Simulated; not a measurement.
## Ga2AsP under changes of volume

One of the cells (21.461 Å³/atom); the others are scaled copies at fixed shape and fractional positions:

```
CELL_PARAMETERS angstrom
1.96511 1.13456 6.41726
-1.96511 1.13456 6.41726
0.00000 -2.26911 6.41726
ATOMIC_POSITIONS crystal
As 0.87507 0.87507 0.87507
Ga 0.49751 0.49751 0.49751
Ga 0.00244 0.00244 0.00244
P 0.37498 0.37498 0.37498
```

The cell comes from a database or a generator and needn't be the stable form of this composition.

* Program: an electronic-structure code
* Functional: LDA
* Potentials or basis: all-electron LAPW, scalar-relativistic
* Cutoff: 299 eV (chosen from the basis error)
* Basis error allowed: 0.002 eV/atom
* k mesh: 8 × 8 × 8
* Occupations: fermi-dirac, width 0.05 eV
* Spin: no spin polarisation

| volume (Å³/atom) | energy over the lowest point (meV/atom) | pressure (GPa) | gap on the mesh (eV) | largest force (eV/Å) |
| --- | --- | --- | --- | --- |
| 20.174 | 4.17 | 2.5 | 1.16 | 0.057 |
| 20.603 | 0.00 | 0.6 | 1.07 | 0.038 |
| 21.032 | 0.54 | -1.0 | 0.94 | 0.022 |
| 21.461 | 5.32 | -2.5 | 0.79 | 0.008 |
| 21.890 | 13.86 | -3.8 | 0.65 | 0.012 |
| 22.320 | ? | ? | ? | ? |
| 22.749 | 40.59 | -6.0 | 0.36 | 0.035 |

What does the run at 22.320 Å³/atom give?

Energy over the lowest point 25.74 meV/atom; pressure -5.0 GPa; gap on the mesh 0.50 eV; largest force 0.022 eV/Å.

Worked out: A Birch-Murnaghan fit of order 3 (a polynomial in V^(-2/3)) to the other rows has its minimum at 20.76 Å³/atom with B0 = V·E''(V) = 82 GPa and B' = 4.7 at fixed shape and positions, which overstates the stiffness. It gives 25.75 meV/atom at 22.320 Å³/atom, against the run's 25.74, and -dE/dV = -5.0 GPa, against -5.0. A parabola through the other rows of the gap, of slope -7.88 eV per unit of ln V there, gives 0.51 eV, against the run's 0.50.

Energies are extrapolated to zero smearing.

A mesh can miss the band edges. Spin-orbit coupling on As, Ga is left out.

Time and hardware: 7 timed runs behind this (LDA single point; inputs of 4 atoms) needed 66 to 74 s of wall time each (median 72 s), on 2 threads of Arm Neoverse V2. Launch command: `dft run input.yaml --threads 2 --pin off --max-ram 6144MiB --backend cpu --events-out ev --progress --plain --runs-dir out`. The hosts were shared, and the program was a development build.
